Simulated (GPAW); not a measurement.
# TaS2 in GPAW: notebook

Runs on TaS2. Level: RPBE. Tasks: relaxation of the atoms.

Everything below comes from runs of GPAW 26.7.0. Logs are shortened: lines on timing, memory, paths and dates and some standing lists are left out, and cuts for length are marked. The log counts tension as positive stress, the text compression.

### Step 1. The cell of the first run

The cell holds a slab with vacuum, 3 atoms: a = 3.314 Å, b = 3.314 Å, c = 18.116 Å, α = 90.00°, β = 90.00°, γ = 120.00°.

### Step 2. Relaxation of the atoms, RPBE (the (0 0 1) slab of TaS2, cut from the database cell, not relaxed)

Contents of run.py:

```python
import numpy as np
from ase import Atoms
from ase.io import write
from ase.optimize import BFGS
from gpaw import GPAW, PW

atoms = Atoms(['S', 'Ta', 'S'],
              cell=[[3.3140007846, 0, 0.0],
                    [-1.6570003923, 2.8700088676, 0.0],
                    [0.0, 0.0, 18.116187]],
              scaled_positions=[[0.3333333333, 0.6666666666, 0.4139944018],
                                [0.0, 0.0, 0.5000000055],
                                [0.3333333333, 0.6666666666, 0.5860056092]],
              pbc=True)
atoms.pbc = (True, True, False)

calc = GPAW(mode=PW(450),
            xc='RPBE',
            kpts={'size': (7, 7, 1), 'gamma': True},
            occupations={'name': 'fermi-dirac', 'width': 0.05},
            nbands=25,
            convergence={'density': 1e-05, 'energy': 1e-05},
            maxiter=150,
            poissonsolver={'dipolelayer': 'xy'},
            txt='gpaw.txt')
atoms.calc = calc
opt = BFGS(atoms, trajectory='relax.traj', logfile='-')
done = opt.run(fmax=0.02, steps=60)
calc.write('gs.gpw')
write('result.traj', atoms)
print('Converged:', done)
print('Cell:', atoms.cell.cellpar().round(4))
print('Volume:', round(atoms.get_volume(), 4))
print(atoms.get_scaled_positions().round(5))

v = calc.get_electrostatic_potential().mean(axis=(0, 1))
z = np.arange(len(v)) * atoms.cell[2, 2] / len(v)
ef = calc.get_fermi_level()
np.savetxt('planar.dat', np.c_[z, v], fmt='%.4f')
below, above = np.interp([1.5, atoms.cell[2, 2] - 1.5], z, v) - ef
print(f'Work functions: bottom {below:.4f} eV, top {above:.4f} eV')
print('Dipole moment:', *calc.get_dipole_moment().round(5), 'e A')
```

Potentials or basis: the program's PAW data sets (release 1.2.1) made for this functional, pw.

Run with:

```console
$ OMP_NUM_THREADS=1 python run.py
```

gpaw.txt:

```text
__  _  _
 | _ |_)|_||  |
 |__||  | ||/\| - 26.7.0

Input parameters:
  mode=PW(ecut=450.00000000000006),
  convergence={'density': 1e-05, 'energy': 1e-05},
  kpts=MonkhorstPack(size=(7, 7, 1), gamma=True),
  maxiter=150,
  nbands=25,
  occupations=Occupations(name='fermi-dirac', width=0.05),
  poissonsolver=PoissonSolver(dipolelayer='xy'),
  xc=XC(name='RPBE')

Diagonalizing LCAO Hamiltonian
Converting LCAO to pw mode

         S

       Ta
         S

Atoms  # Å, Bohr magnetons
|   | symbol |        x |        y |         z |    initial magnetic moments |
|---|--------|----------|----------|-----------|-----------------------------|
| 0 |      S | 0.000000 | 1.913339 |  7.500000 | ( 0.0000,  0.0000,  0.0000) |
| 1 |     Ta | 0.000000 | 0.000000 |  9.058094 | ( 0.0000,  0.0000,  0.0000) |
| 2 |      S | 0.000000 | 1.913339 | 10.616187 | ( 0.0000,  0.0000,  0.0000) |

Unit cell  # Å
| periodic |         x |        y |         z |   lengths |     angles |
|----------|-----------|----------|-----------|-----------|------------|
|      yes |  3.314001 | 0.000000 |  0.000000 |  3.314001 |  90.000000 |
|      yes | -1.657000 | 2.870009 |  0.000000 |  3.314001 |  90.000000 |
|       no |  0.000000 | 0.000000 | 18.116187 | 18.116187 | 120.000000 |

Number of symmetries: 12
Symmetry operations  # r_c * U_cc + t_c -> r_c
|    | kind |            matrix            |
|----|------|------------------------------|
|  0 |  σ   |  1, 1, 0,  0,-1, 0,  0, 0, 1 |
|  1 |  C2  |  1, 1, 0,  0,-1, 0,  0, 0,-1 |
|  2 |  E   |  1, 0, 0,  0, 1, 0,  0, 0, 1 |
|  3 |  σ   |  1, 0, 0,  0, 1, 0,  0, 0,-1 |
|  4 |  C3  |  0, 1, 0, -1,-1, 0,  0, 0, 1 |
|  5 |  S3  |  0, 1, 0, -1,-1, 0,  0, 0,-1 |
|  6 |  σ   |  0,-1, 0, -1, 0, 0,  0, 0, 1 |
|  7 |  C2  |  0,-1, 0, -1, 0, 0,  0, 0,-1 |
|  8 |  σ   | -1, 0, 0,  1, 1, 0,  0, 0, 1 |
|  9 |  C2  | -1, 0, 0,  1, 1, 0,  0, 0,-1 |
| 10 |  C3  | -1,-1, 0,  1, 0, 0,  0, 0, 1 |
| 11 |  S3  | -1,-1, 0,  1, 0, 0,  0, 0,-1 |

BZ-sampling:
  Number of BZ points: 49
  Number of IBZ points: 8

  Monkhorst-Pack size: [7, 7, 1]
  Monkhorst-Pack shift: [0, 0, 0]

K-points  # in reciprocal-cell coordinates
|   |                                coordinates |     weight |
|---|--------------------------------------------|------------|
| 0 | (  0.00000000,   0.00000000,   0.00000000) | 0.02040816 |
| 1 | (  0.14285714,   0.00000000,   0.00000000) | 0.12244898 |
| 2 | (  0.28571429,  -0.14285714,   0.00000000) | 0.12244898 |
| 3 | (  0.28571429,   0.00000000,   0.00000000) | 0.12244898 |
| 4 | (  0.42857143,  -0.14285714,   0.00000000) | 0.24489796 |
| 5 | (  0.42857143,   0.00000000,   0.00000000) | 0.12244898 |
| 6 | (  0.42857143,   0.28571429,   0.00000000) | 0.12244898 |
| 7 | (  0.42857143,   0.42857143,   0.00000000) | 0.12244898 |

Plane wave coefficients: 3750
Cutoff: 450.00000000000006 eV

Spin-components: 1 (collinear spins)
Bands:           25
Projectors:      16
Spin-degeneracy: 2
Datatype:        complex128

Parallelization:
  kpt:    1
  domain: 1
  band:   1

Density:
  Valence electrons: 25.0
  Components: 1
  Grid points: [18 18 90]
  Charge: 0.0  # |e|

Potential:
  Grid points: [18 18 90]

species:
  S:
    name:    Sulfur
    Z:       16.0
    valence: 6
    core:    10
    charge:  0.0  # [|e|]
    compensation charges:
      type: gauss
      rc: 0.24  # [Å]
      lmax: 2
    cutoffs:
      filter: 1.77  # [Å]
      core: 1.66  # [Å]
    projectors
    | kind |    occ | energy [eV] | rcut [Å] |
    |------|--------|-------------|----------|
    |   3s |  2.000 |     -17.247 |    0.974 |
    |   3p |  4.000 |      -6.991 |    0.979 |
    |    s |        |       9.964 |    0.974 |
    |    p |        |      20.220 |    0.979 |
    |    d |        |       0.000 |    0.900 |

    Using partial waves for S as LCAO basis

  Ta:
    name:    Tantalum
    Z:       73.0
    valence: 13
    core:    60
    charge:  0.0  # [|e|]
    compensation charges:
      type: gauss
      rc: 0.42  # [Å]
      lmax: 2
    cutoffs:
      filter: 2.36  # [Å]
      core: 3.45  # [Å]
    projectors
    | kind |    occ | energy [eV] | rcut [Å] |
    |------|--------|-------------|----------|
    |   5s |  2.000 |     -72.771 |    1.365 |
    |   6s |  2.000 |      -5.369 |    1.365 |
    |   5p |  6.000 |     -39.410 |    1.349 |
    |   6p |  0.000 |      -1.395 |    1.349 |
    |   5d |  3.000 |      -3.553 |    1.307 |
    |    d |        |      23.659 |    1.307 |

    Using partial waves for Ta as LCAO basis

Reference energy: -445908.247715  # eV

eigensolver:
  PPCG
  Converge bands: occupied
  niter=2

density mixing:
  MSR1-Mixer
  Pratt-step length: 0.05
  Maximum mixing coefficient: 0.75
  Old densities: 10
  SVD Regularization: 0.005
  Good broyden scale: 1.0
  Trust region scale: 1.0
  Backstep threshold: 4.0
  History deletion threshold: 6.0
  Fourier metric: weight=20.0, sigma=0.015

occupation numbers:
  Fermi-Dirac:
    width: 0.0500  # eV

<gpaw.new.pw.poisson.DipoleLayerPWPoissonSolver object>
xc functional:
  name: RPBE with 2 nearest neighbor stencil

convergence criteria:
- Maximum integral of absolute [dens]ity change: 1e-05 electrons / valence electron
- Maximum [total energy] change in last 3 cyles: 1e-05 eV / valence electron
- Maximum integral of absolute [eigenst]ate change: 4e-08 eV^2 / valence electron
maximum number of iterations: 150

SCF iterations
|iter     | |      energy | eigst |  dens |
|---------|-|-------------|-------|-------|
|iter:   1| |  -20.618697 | +0.18 |       |
|iter:   2| |  -20.516635 | -1.54 | -1.11 |
|iter:   3| |  -20.125208 | -1.38 | -1.16 |
|iter:   4| |  -20.102797 | -2.25 | -1.56 |
|iter:   5| |  -20.099814 | -3.05 | -1.82 |
|iter:   6| |  -20.099931 | -3.47 | -2.10 |
|iter:   7| |  -20.099954c| -4.58 | -3.11 |
|iter:   8| |  -20.099957c| -5.36 | -3.59 |
|iter:   9| |  -20.099958c| -5.99 | -4.35 |
|iter:  10| |  -20.099958c| -6.53 | -5.01c|
|iter:  11| |  -20.099958c| -7.05 | -5.52c|
|iter:  12| |  -20.099958c| -7.46c| -6.14c|

Converged in 12 steps
Energy contributions relative to reference atoms: (reference = -445908.247715)

Energy contributions:
  Kinetic:          22.666430
  Coulomb:         -24.372291
  Zero:             -0.099720
  External:          0.000000
  Xc:              -18.286932
  Entropy:          -0.014890
  Spinorbit:         0.000000
  ----------------------------
  Free energy:     -20.107403
  Extrapolated:    -20.099958

dipole moment: (-9.055120, -8.491204, -0.000007)  # |e|*Ang

Fermi level: -1.463
Eigenvalues  # (at kpt = [0.000, 0.000, 0.000])
| band index |      eig [eV] | occ [0-2] |
|------------|---------------|-----------|
|          0 |       -69.335 |     2.000 |
|        ... |               |           |
|          4 |       -15.569 |     2.000 |
|          5 |       -13.987 |     2.000 |
|          6 |        -7.081 |     2.000 |
|          7 |        -3.915 |     2.000 |
|          8 |        -3.915 |     2.000 |
|          9 |        -3.037 |     2.000 |
[... 8 lines left out ...]
|         18 |         4.010 |     0.000 |
|         19 |         4.038 |     0.000 |
|        ... |               |           |
|         24 |         8.946 |     0.000 |

No gap
No difference between direct/indirect transitions
vacuum-level: 4.358  # V
Workfunctions: 5.820, 5.820 eV (top, bottom)

Forces  # eV/Ang
|        x |        y |        z |
|----------|----------|----------|
| -0.00000 |  0.00000 | -0.51557 |  # S    0
| -0.00000 |  0.00000 |  0.00000 |  # Ta   1
|  0.00000 | -0.00000 |  0.51557 |  # S    2

         S

       Ta
         S

Atoms  # Å, Bohr magnetons
|   | symbol |         x |        y |         z |    initial magnetic moments |
|---|--------|-----------|----------|-----------|-----------------------------|
| 0 |      S |  0.000000 | 1.913339 |  7.492635 | ( 0.0000,  0.0000,  0.0000) |
| 1 |     Ta | -0.000000 | 0.000000 |  9.058094 | ( 0.0000,  0.0000,  0.0000) |
| 2 |      S |  0.000000 | 1.913339 | 10.623552 | ( 0.0000,  0.0000,  0.0000) |

Unit cell  # Å
| periodic |         x |        y |         z |   lengths |     angles |
|----------|-----------|----------|-----------|-----------|------------|
|      yes |  3.314001 | 0.000000 |  0.000000 |  3.314001 |  90.000000 |
|      yes | -1.657000 | 2.870009 |  0.000000 |  3.314001 |  90.000000 |
|       no |  0.000000 | 0.000000 | 18.116187 | 18.116187 | 120.000000 |

convergence criteria:
- Maximum integral of absolute [dens]ity change: 1e-05 electrons / valence electron
- Maximum [total energy] change in last 3 cyles: 1e-05 eV / valence electron
- Maximum integral of absolute [eigenst]ate change: 4e-08 eV^2 / valence electron
maximum number of iterations: 150

SCF iterations
|iter     | |      energy | eigst |  dens |
|---------|-|-------------|-------|-------|
|iter:   1| |  -20.111135 | -3.32 |       |
|iter:   2| |  -20.109922 | -5.25 | -2.52 |
|iter:   3| |  -20.107698 | -4.26 | -2.62 |
|iter:   4| |  -20.106684 | -4.52 | -2.91 |
|iter:   5| |  -20.106410 | -5.18 | -3.34 |
|iter:   6| |  -20.106376 | -5.83 | -3.46 |
|iter:   7| |  -20.106374c| -7.39 | -3.94 |
|iter:   8| |  -20.106373c| -7.87c| -4.33 |
|iter:   9| |  -20.106373c| -8.39c| -5.07c|

Converged in 9 steps
Energy contributions relative to reference atoms: (reference = -445908.247715)

Energy contributions:
  Kinetic:          21.658124
  Coulomb:         -23.535707
  Zero:             -0.098698
  External:          0.000000
  Xc:              -18.122475
  Entropy:          -0.015235
  Spinorbit:         0.000000
  ----------------------------
  Free energy:     -20.113991
  Extrapolated:    -20.106373

dipole moment: (-9.059674, -8.489298, 0.000012)  # |e|*Ang

Fermi level: -1.458
Eigenvalues  # (at kpt = [0.000, 0.000, 0.000])
| band index |      eig [eV] | occ [0-2] |
|------------|---------------|-----------|
|          0 |       -69.343 |     2.000 |
|        ... |               |           |
|          4 |       -15.539 |     2.000 |
|          5 |       -13.984 |     2.000 |
|          6 |        -7.067 |     2.000 |
|          7 |        -3.871 |     2.000 |
|          8 |        -3.871 |     2.000 |
|          9 |        -3.053 |     2.000 |
[... 8 lines left out ...]
|         18 |         4.014 |     0.000 |
|         19 |         4.037 |     0.000 |
|        ... |               |           |
|         24 |         8.956 |     0.000 |

No gap
No difference between direct/indirect transitions
vacuum-level: 4.357  # V
Workfunctions: 5.815, 5.815 eV (top, bottom)

Forces  # eV/Ang
|        x |       y |        z |
|----------|---------|----------|
| -0.00000 | 0.00000 | -0.37951 |  # S    0
|  0.00000 | 0.00000 |  0.00000 |  # Ta   1
| -0.00000 | 0.00000 |  0.37951 |  # S    2

         S

       Ta
         S

Atoms  # Å, Bohr magnetons
|   | symbol |        x |        y |         z |    initial magnetic moments |
|---|--------|----------|----------|-----------|-----------------------------|
| 0 |      S | 0.000000 | 1.913339 |  7.472091 | ( 0.0000,  0.0000,  0.0000) |
| 1 |     Ta | 0.000000 | 0.000000 |  9.058094 | ( 0.0000,  0.0000,  0.0000) |
| 2 |      S | 0.000000 | 1.913339 | 10.644096 | ( 0.0000,  0.0000,  0.0000) |

Unit cell  # Å
| periodic |         x |        y |         z |   lengths |     angles |
|----------|-----------|----------|-----------|-----------|------------|
|      yes |  3.314001 | 0.000000 |  0.000000 |  3.314001 |  90.000000 |
|      yes | -1.657000 | 2.870009 |  0.000000 |  3.314001 |  90.000000 |
|       no |  0.000000 | 0.000000 | 18.116187 | 18.116187 | 120.000000 |

convergence criteria:
- Maximum integral of absolute [dens]ity change: 1e-05 electrons / valence electron
- Maximum [total energy] change in last 3 cyles: 1e-05 eV / valence electron
- Maximum integral of absolute [eigenst]ate change: 4e-08 eV^2 / valence electron
maximum number of iterations: 150

SCF iterations
|iter     | |      energy | eigst |  dens |
|---------|-|-------------|-------|-------|
|iter:   1| |  -20.151098 | -2.43 |       |
|iter:   2| |  -20.141407 | -4.36 | -2.07 |
|iter:   3| |  -20.124471 | -3.43 | -2.17 |
|iter:   4| |  -20.116241 | -3.64 | -2.45 |
|iter:   5| |  -20.114085 | -4.24 | -2.91 |
|iter:   6| |  -20.113775 | -4.93 | -3.00 |
|iter:   7| |  -20.113763 | -6.47 | -3.48 |
|iter:   8| |  -20.113761c| -6.94 | -3.87 |
|iter:   9| |  -20.113761c| -7.48c| -4.62 |
|iter:  10| |  -20.113761c| -8.25c| -5.19c|

Converged in 10 steps
Energy contributions relative to reference atoms: (reference = -445908.247715)

Energy contributions:
  Kinetic:          18.914924
  Coulomb:         -21.254671
  Zero:             -0.095705
  External:          0.000000
  Xc:              -17.670118
  Entropy:          -0.016380
  Spinorbit:         0.000000
  ----------------------------
  Free energy:     -20.121951
  Extrapolated:    -20.113761

dipole moment: (-9.072318, -8.483919, -0.000002)  # |e|*Ang

Fermi level: -1.446
Eigenvalues  # (at kpt = [0.000, 0.000, 0.000])
| band index |      eig [eV] | occ [0-2] |
|------------|---------------|-----------|
|          0 |       -69.366 |     2.000 |
|        ... |               |           |
|          4 |       -15.454 |     2.000 |
|          5 |       -13.975 |     2.000 |
|          6 |        -7.029 |     2.000 |
|          7 |        -3.751 |     2.000 |
|          8 |        -3.751 |     2.000 |
|          9 |        -3.096 |     2.000 |
[... 8 lines left out ...]
|         18 |         4.026 |     0.000 |
|         19 |         4.035 |     0.000 |
|        ... |               |           |
|         24 |         8.983 |     0.000 |

No gap
No difference between direct/indirect transitions
vacuum-level: 4.356  # V
Workfunctions: 5.801, 5.801 eV (top, bottom)

Forces  # eV/Ang
|        x |        y |        z |
|----------|----------|----------|
|  0.00000 |  0.00000 | -0.01089 |  # S    0
| -0.00000 | -0.00000 |  0.00000 |  # Ta   1
| -0.00000 |  0.00000 |  0.01089 |  # S    2

# Writing to gs.gpw (mode='')
```

It took 47 s on 1 thread of AMD EPYC 7R43 (Zen 3), shared host; peak memory 0.19 GiB.

What came out:

| Quantity | Value |
| --- | --- |
| Free energy | -20.1220 eV |
| Energy gained by relaxing | 4.6 meV/atom |
| Ionic steps | 3 |
| Largest force after relaxing | 0.011 eV/Å |
| Band gap on the k mesh | none (metal or under the smearing width) |
| Dipole across the slab | 0.00 e·Å |
| Work function of the upper face | 5.80 eV |
| Work function of the lower face | 5.80 eV |

Forces in eV/Å, atoms in the order of the input:
```
S    0.000  0.000 -0.011
Ta   0.000  0.000  0.000
S    0.000  0.000  0.011
```

The path:
```csv
step,energy change (eV),largest force (eV/Å)
1,0.0000,0.5156
2,-0.0064,0.3795
3,-0.0138,0.0109
```

Final structure:
```cif
data_structure
_symmetry_space_group_name_H-M 'P 1'
_symmetry_Int_Tables_number 1
_cell_length_a 3.3140
_cell_length_b 3.3140
_cell_length_c 18.1162
_cell_angle_alpha 90.000
_cell_angle_beta 90.000
_cell_angle_gamma 120.000
_cell_volume 172.31
loop_
_atom_site_label
_atom_site_type_symbol
_atom_site_fract_x
_atom_site_fract_y
_atom_site_fract_z
_atom_site_occupancy
S1 S 0.33333 0.66667 0.41245 1
Ta1 Ta 0.00000 0.00000 0.50000 1
S2 S 0.33333 0.66667 0.58755 1
```

Caveat: the cutoff is short for stress and forces, so pressures can be off by a GPa or more; the real-space grid changes only in steps as the cell moves. Spin-orbit coupling is left out, which matters for the levels of Ta.

### Step 3. Relaxation of the atoms, RPBE (the (0 0 1) slab of TaS2, cut from the database cell, not relaxed)

Changes to run.py since step 2:

```diff
@@ -6,9 +6,12 @@
 
-atoms = Atoms(['S', 'Ta', 'S'],
+atoms = Atoms(['S', 'Ta', 'S', 'S', 'Ta', 'S'],
               cell=[[3.3140007846, 0, 0.0],
                     [-1.6570003923, 2.8700088676, 0.0],
-                    [0.0, 0.0, 18.116187]],
-              scaled_positions=[[0.3333333333, 0.6666666666, 0.4139944018],
-                                [0.0, 0.0, 0.5000000055],
-                                [0.3333333333, 0.6666666666, 0.5860056092]],
+                    [0.0, 0.0, 24.164687]],
+              scaled_positions=[[0.3333333333, 0.6666666666, 0.3103702523],
+                                [0.0, 0.0, 0.3748483728],
+                                [0.3333333333, 0.6666666666, 0.4393264932],
+                                [0.6666666667, 0.3333333334, 0.560673515],
+                                [0.0, 0.0, 0.6251516355],
+                                [0.6666666667, 0.3333333334, 0.689629756]],
               pbc=True)
@@ -20,3 +23,3 @@
             occupations={'name': 'fermi-dirac', 'width': 0.05},
-            nbands=25,
+            nbands=45,
             convergence={'density': 1e-05, 'energy': 1e-05},
```

Potentials or basis: the program's PAW data sets (release 1.2.1) made for this functional, pw.

Run with:

```console
$ OMP_NUM_THREADS=1 python run.py
```

It took 11 min on 1 thread of AMD EPYC 7R43 (Zen 3), shared host; peak memory 0.23 GiB.

Results (log left out):

- Free energy: -40.2479 eV
- Energy gained by relaxing: 28.7 meV/atom
- Ionic steps: 15
- Largest force after relaxing: 0.012 eV/Å
- Band gap on the k mesh: none (metal or under the smearing width)
- Dipole across the slab: 0.00 e·Å
- Work function of the upper face: 5.80 eV
- Work function of the lower face: 5.80 eV

Forces in eV/Å, atoms in the order of the input:
```
S    0.000  0.000  0.004
Ta   0.000  0.000 -0.012
S    0.000  0.000  0.008
S    0.000  0.000 -0.008
Ta   0.000  0.000  0.012
S    0.000  0.000 -0.004
```

Step by step:
```tsv
step	energy change (eV)	largest force (eV/Å)
1	0.0000	0.5623
2	-0.0089	0.4205
3	-0.0201	0.1663
4	-0.0211	0.1447
5	-0.0262	0.2779
6	-0.0316	0.3780
7	-0.0473	0.5280
8	-0.0727	0.5979
9	-0.1140	0.5278
10	-0.1516	0.3206
11	-0.1679	0.0574
12	-0.1707	0.0406
13	-0.1717	0.0588
14	-0.1723	0.0394
15	-0.1724	0.0116
```

Final structure:
```xyz
6
Lattice="3.3140 0.0000 0.0000 -1.6570 2.8700 0.0000 0.0000 0.0000 24.1647" Properties=species:S:1:pos:R:3 pbc="T T T"
S     0.0000    1.9133    6.4483
Ta    0.0000    0.0000    8.0354
S     0.0000    1.9133    9.6214
S     1.6570    0.9567   14.5433
Ta    0.0000    0.0000   16.1293
S     1.6570    0.9567   17.7164
```

Levels at points of the mesh, in eV from the Fermi level:
| k point | band 22 | band 23 | band 24 | band 25 | band 26 | band 27 |
| --- | --- | --- | --- | --- | --- | --- |
| (0.00, 0.00, 0.00) | -1.20 | -1.20 | -1.20 | 0.85 | 0.97 | 3.27 |

Caveat: the cutoff is short for stress and forces, so pressures can be off by a GPa or more; the real-space grid changes only in steps as the cell moves. Spin-orbit coupling is left out, which matters for the levels of Ta.
